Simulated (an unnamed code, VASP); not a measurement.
# AlAs in VASP and in the unnamed code

Contents of INCAR:

```
SYSTEM = AlAs
PREC = Accurate
ENCUT = 520
EDIFF = 1E-7
ISMEAR = -1
SIGMA = 0.05
LREAL = .FALSE.
LASPH = .TRUE.
NELM = 80
ALGO = Normal
ISIF = 2
LWAVE = .FALSE.
LCHARG = .FALSE.
GGA = PE
NBANDS = 11
```

File KPOINTS:

```
regular mesh
0
G
  9 9 9
  0 0 0
```

POSCAR

```
AlAs
1.0
    0.0000000000      2.6306805919      2.6306805919
    2.6306805919      0.0000000000      2.6306805919
    2.6306805919      2.6306805919      0.0000000000
As Al
1 1
Direct
    0.0000000000      0.0000000000      0.0000000000
    0.5000000000      0.5000000000      0.5000000000
```

The input input.yaml:

```yaml
crystal:
  lattice:
    - [0.0, 2.6306805919, 2.6306805919]
    - [2.6306805919, 0.0, 2.6306805919]
    - [2.6306805919, 2.6306805919, 0.0]
  atoms:
    - { symbol: As, position: [0.0, 0.0, 0.0] }
    - { symbol: Al, position: [0.5, 0.5, 0.5] }
hamiltonian:
  xc: pbe
  pseudopotentials: { kind: paw }
kpoints:
  mp_grid: { grid: [9, 9, 9] }
scf:
  occupations: { method: fermi_dirac, width: 0.05 }
output:
  forces: true
  stress: true
  eigenvalues: true
  write_density: true
  write_potential: true
  elf: true
  volumetric_format: npy
```

Change from the starting cell: volume scaled by 0.98.

Alike in both runs: task single point; functional PBE; k mesh 9 × 9 × 9; occupations fermi-dirac, width 0.05 eV; no spin polarisation.

```csv
,VASP,unnamed code
version,VASP 6.6.1,unnamed code
potentials or method,"VASP PAW PBE potentials, release 64 (As, Al)",unnamed-code PAW
plane-wave cutoff (eV),520,420
valence electrons in the cell,8,18
```

```csv
,VASP,unnamed code,unnamed code less VASP
gap on the k mesh at the Fermi level (eV),none,none,-
pressure (GPa),2.1,1.9,-0.24
```

A gap of «none» marks a metal or a gap that the smearing closes. The two sets of potentials don't hold the same shells in valence.

Time and hardware:

|  | VASP | unnamed code |
| --- | --- | --- |
| wall time | not given | 0.96 s |
| run on | 1 core | 2 threads |
| processor | Intel Xeon Platinum 8259CL (Skylake/Cascade Lake) | Arm Neoverse V1 |
| launch command | `mpirun -np 1 vasp_std > vasp.out` | `dft run input.yaml --threads 2 --pin off --max-ram 5120MiB --backend cpu --events-out ev --progress --plain --runs-dir out` |

Each run was timed once on a shared host, so it is rough. A time includes anything else that the run computed. The unnamed code was a development build.
